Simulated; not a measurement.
Input and command of a calculation (plane waves; scalar-relativistic PAW potentials unless the input names others):

```yaml
crystal:
  lattice:
    - [-2.63841561, -2.12355246, 0.0]
    - [0.0, 0.0, -4.15685564]
    - [5.27683123, -8.49420986, -2.07842782]
  atoms:
    - { symbol: H, position: [0.640237103, 0.1158138858, 0.1534685515] }
    - { symbol: H, position: [0.3069037696, -0.0508527809, 0.4868018848] }
    - { symbol: H, position: [0.9735704363, -0.2175194476, 0.8201352182] }
    - { symbol: H, position: [0.0264295637, 0.2692657706, 0.8465647818] }
    - { symbol: H, position: [0.6930962304, 0.6025991039, 0.1798981152] }
    - { symbol: H, position: [0.359762897, 0.4359324372, 0.5132314485] }
    - { symbol: Br, position: [0.5086888958, 0.9426046146, 0.0876944479] }
    - { symbol: Br, position: [0.1753555625, 0.7759379479, 0.4210277812] }
    - { symbol: Br, position: [0.8420222291, 0.6092712812, 0.7543611146] }
    - { symbol: Br, position: [0.1579777709, 0.0302823958, 0.9123388854] }
    - { symbol: Br, position: [0.8246444375, 0.3636157291, 0.2456722188] }
    - { symbol: Br, position: [0.4913111042, 0.1969490625, 0.5790055521] }
basis:
  ecutwfc: 420
kpoints:
  mp_grid: { grid: [5, 5, 2] }
hamiltonian:
  xc: pbesol
scf:
  occupations: { method: gaussian, width: 0.05 }
  max_iter: 100
output:
  forces: true
  eigenvalues: true
  stress: true
```

```bash
dft run input.yaml --threads 2 --pin off --max-ram 5120MiB --backend cpu --events-out ev --progress --plain --runs-dir out
```

Abridged log:
```
Warning: crystal.symmetry: narrowed to the stabiliser of the k-point mesh — unitary ops 2 → 1; excluded 1 operation that carries a point of the 5×5×2 mesh (shift [0, 0, 0]) off the mesh (the run samples exactly the mesh kpoints.mp_grid names, as under crystal.symmetry.detect: false, and its converged state has the mesh's symmetry, not the crystal's; ε∞, the Born charges and the force constants of a linear response (`dielectric:` by the response, `phonons.method: dfpt`) are averaged over those of the crystal's operations that the state keeps within a tolerance, where `mesh_tensors`, `unaveraged ...
Basis set: ecut = 420 eV, 2723 PW (Γ), exchange–correlation on 48×60×144 points (8 copies of the dense FFT grid, shifted against one another)
Bands: 36, of which v1, the nominal top of the filled ones, is band 24 counted from 1 (23 counted from 0)
Symmetry: 1 space group operations
k-points: 26 of 50 (time reversal used)
SCF iter   1: F=—  HF=-16495.761658 eV  |F-HF|=—  |Δ(HF+E_count)|=         —  Δρ=9.40e-3  dr2=1.56e-1  ethr=1.77e-3  ⟨swp⟩=10.1  Hψ=6254  notcnv=0  defer=39
SCF iter   2: F=—  HF=-16495.728424 eV  |F-HF|=—  |Δ(HF+E_count)|=   3.32e-2  Δρ=4.63e-3  dr2=2.69e-2  ethr=3.26e-4  ⟨swp⟩=2.2  Hψ=1642  notcnv=0  defer=130
SCF iter   3: F=—  HF=-16495.724169 eV  |F-HF|=—  |Δ(HF+E_count)|=   4.26e-3  Δρ=9.57e-4  dr2=1.08e-3  ethr=5.60e-5  ⟨swp⟩=2.4  Hψ=1679  notcnv=0  defer=53
automatic band count: iteration 3 solves 33 bands in place of 36: the levels show a gap, and the empty bands left out lie too high to hold charge; the band table lists the bands solved (type scf.n_extra_bands for more)
SCF iter   4: F=—  HF=-16495.724200 eV  |F-HF|=—  |Δ(HF+E_count)|=   3.15e-5  Δρ=2.53e-4  dr2=1.02e-4  ethr=2.25e-6  ⟨swp⟩=2.5  Hψ=1428  notcnv=0  defer=53
SCF iter   5: F=—  HF=-16495.724225 eV  |F-HF|=—  |Δ(HF+E_count)|=   2.54e-5  Δρ=5.95e-5  dr2=5.73e-6  ethr=2.12e-7  ⟨swp⟩=2.3  Hψ=1428  notcnv=0  defer=53
SCF iter   6: F=—  HF=-16495.724225 eV  |F-HF|=—  |Δ(HF+E_count)|=   2.97e-7  Δρ=1.26e-5  dr2=3.45e-7  ethr=1.19e-8  ⟨swp⟩=2.7  Hψ=1713  notcnv=0  defer=53
SCF iter   7: F=-16495.724225 eV  HF=-16495.724225 eV  |F-HF|=2.67e-8  |Δ(HF+E_count)|=   1.10e-7  Δρ=3.48e-6  dr2=2.39e-8  ethr=2.08e-10  ⟨swp⟩=12.8  Hψ=5064  notcnv=0
SCF 1 converged in 7 iterations: F = -16495.724225 eV  dr2 = 2.39e-8
SCF converged after 7 iterations
Free energy (F): -16495.724225 eV
Harris-Foulkes:  -16495.724225 eV  (|F-HF|=2.67e-8)
Internal energy: -16495.724225 eV  (E = F + TS)
E sigma→0 (E₀):  -16495.724225 eV
Fermi energy:    9.547803 eV
--- Forces (eV/Å), atoms counted from 1 ---
  atom   1  H     -0.07334068    -7.70364936    -6.42093142
  atom   2  H      0.00159979    -6.79871302    -6.85576988
  atom   3  H     -0.04915662    -6.67452753    -7.15105119
  atom   4  H      0.07322206     7.70368274    -6.42105887
  atom   5  H      0.04918039     6.67466924    -7.15121431
  atom   6  H     -0.00159229     6.79866600    -6.85569366
  atom   7  Br     3.10337687     2.76101947     6.52087023
  atom   8  Br    -0.00906912    11.46651435     6.85517296
  atom   9  Br     0.17173777    11.11453468     7.05164357
  atom  10  Br    -3.10342235    -2.76088355     6.52071454
  atom  11  Br    -0.17171570   -11.11474010     7.05186761
  atom  12  Br     0.00918128   -11.46657250     6.85545626
--- Stress (GPa, compression-positive) ---
       21.483307       0.046446      -0.000334
        0.046446     115.573055       0.000278
       -0.000334       0.000278      91.639713
  P = ⅓ Tr σ = 76.2320 GPa (762.320 kbar)
```

The run was meant for a cell not far from equilibrium. What should be changed?

The fault is a lattice far too small (lattice vectors times 0.800). Setting it back cures it. The run converged all the same, with an energy at zero smearing 1.6 eV/atom above the reference's, pressure 76.23 GPa, largest force 13.360 eV/Å, gap on the mesh 2.43 eV, so convergence alone doesn't show that an input is right. A reference run of the cell with lattice vectors -3.2980 -2.6544 0.0000; 0.0000 0.0000 -5.1961; 6.5960 -10.6178 -2.5980 Å and the atoms in their places converged with pressure 1.43 GPa, largest force 1.707 eV/Å, gap on the mesh 4.29 eV.

Time: 1.8 s on 2 threads of AMD EPYC 9R45 96-Core Processor (Zen 5), with other jobs on the host, peak memory 0.44 GiB.